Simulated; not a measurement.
**NbW: the effect of functional**

Crystal: NbW.

```xyz
2
Lattice="1.6174 -2.2736 0.0000 1.6174 2.2736 0.0000 0.0000 0.0000 4.5985" Properties=species:S:1:pos:R:3 pbc="T T T"
W     1.6174    0.0000    2.2992
Nb    0.0000    0.0000    0.0000
```

The cell comes from a database or a generator and needn't be the stable form of this composition.

Alike in all runs:

| Quantity | Value |
| --- | --- |
| Program | unnamed code |
| Task | band structure |
| Potentials or basis | all-electron LAPW, scalar-relativistic |
| Cutoff | 273 eV (chosen from the basis error) |
| Basis error allowed | 0.001 eV/atom |
| k mesh | 10 × 10 × 6 |
| Occupations | fermi-dirac, width 0.05 eV |
| Spin | no spin polarisation |

| functional | pressure (GPa) |
| --- | --- |
| PBE | 0.6 |
| LDA | ? |
| PBEsol | -6.7 |

Task: What does the run with functional LDA give?

Result: Pressure -11.4 GPa.

Timing: 3 timed runs behind this (inputs of 2 atoms) took 1.8 to 2 min of wall time each, on one thread of Intel Xeon at 2.5 GHz (Skylake/Cascade Lake). The hosts were shared with other jobs. The program was a development build.
